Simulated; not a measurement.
A relaxation computed with an electronic-structure code, from input to last step.

```yaml
crystal:
  lattice:
    - [2.9918057511, 0.0, 0.0]
    - [-1.4959028756, 2.5909797837, 0.0]
    - [0.0, 0.0, 7.6510277167]
  atoms:
    - { symbol: Re, position: [0.3333333333, 0.6666666667, 0.25] }
    - { symbol: Re, position: [0.6666666667, 0.3333333333, 0.75] }
    - { symbol: B, position: [0.3333333333, 0.6666666667, 0.548227413] }
    - { symbol: B, position: [0.6666666667, 0.3333333333, 0.048227413] }
    - { symbol: B, position: [0.3333333333, 0.6666666667, 0.951772587] }
    - { symbol: B, position: [0.6666666667, 0.3333333333, 0.451772587] }
basis:
  ecutwfc: 420
kpoints:
  mp_grid: { grid: [12, 12, 6] }
hamiltonian:
  xc: pbesol
scf:
  occupations: { method: gaussian, width: 0.1 }
output:
  forces: true
  stress: true
  eigenvalues: true
relax:
  adjacent_minimum: "off"
  f_tol: 0.01
  max_steps: 30
  cell: { stress_tol: 0.1, fix: [volume] }
```

```bash
dft run input.yaml --threads 2 --pin off --max-ram 5120MiB --backend cpu --events-out ev --progress --plain --runs-dir out
```

Level of theory: DFT PBEsol, scalar-relativistic, plane waves, PAW.

The volume is held at 1.1 times that of the relaxed cell.

Of 4 frames 3 are shown, positions in Å and forces in eV/Å; the SCF threshold varies from step to step. Steps run on the plane waves of an earlier cell, with a Pulay correction in the pressure. The basis is chosen afresh for the last frame, the zero of the energies, and at times for earlier ones too; energy and pressure can step there, also at an unchanged geometry. Where two frames share a geometry here, they differ by under 2 meV/atom and 0.3 GPa.

```xyz
6
Lattice="2.9918 0.0000 0.0000 -1.4959 2.5910 0.0000 0.0000 0.0000 7.6510" Properties=species:S:1:pos:R:3:forces:R:3 pbc="T T T" step=1 free_energy_over_end_meV_per_atom=0.52 pressure_GPa=-27.68
Re    0.0000    1.7273    1.9128    0.0000    0.0000    0.0000
Re    1.4959    0.8637    5.7383    0.0000    0.0000    0.0000
B     0.0000    1.7273    4.1945    0.0000    0.0000   -0.0014
B     1.4959    0.8637    0.3690    0.0000    0.0000   -0.0014
B     0.0000    1.7273    7.2820    0.0000    0.0000    0.0014
B     1.4959    0.8637    3.4565    0.0000    0.0000    0.0014
6
Lattice="3.0021 0.0000 0.0000 -1.5010 2.5999 0.0000 0.0000 0.0000 7.5987" Properties=species:S:1:pos:R:3:forces:R:3 pbc="T T T" step=2 free_energy_over_end_meV_per_atom=0.22 pressure_GPa=-26.93
Re    0.0000    1.7333    1.8997    0.0000    0.0000    0.0000
Re    1.5010    0.8666    5.6991    0.0000    0.0000    0.0000
B     0.0000    1.7333    4.1666    0.0000    0.0000    0.0280
B     1.5010    0.8666    0.3673    0.0000    0.0000    0.0280
B     0.0000    1.7333    7.2315    0.0000    0.0000   -0.0280
B     1.5010    0.8666    3.4321    0.0000    0.0000   -0.0280
6
Lattice="2.9981 0.0000 0.0000 -1.4990 2.5964 0.0000 0.0000 0.0000 7.6192" Properties=species:S:1:pos:R:3:forces:R:3 pbc="T T T" step=4 free_energy_over_end_meV_per_atom=0.00 pressure_GPa=-27.23
Re    0.0000    1.7309    1.9048    0.0000    0.0000    0.0000
Re    1.4990    0.8655    5.7144    0.0000    0.0000    0.0000
B     0.0000    1.7309    4.1779    0.0000    0.0000    0.0092
B     1.4990    0.8655    0.3683    0.0000    0.0000    0.0092
B     0.0000    1.7309    7.2509    0.0000    0.0000   -0.0092
B     1.4990    0.8655    3.4413    0.0000    0.0000   -0.0092
```

The run took 7 s on 2 threads of Intel(R) Xeon(R) 6975P-C (Granite Rapids), on a shared host, peak memory 0.46 GiB.

Spin–orbit coupling is left out, which can shift energies with elements as heavy as these.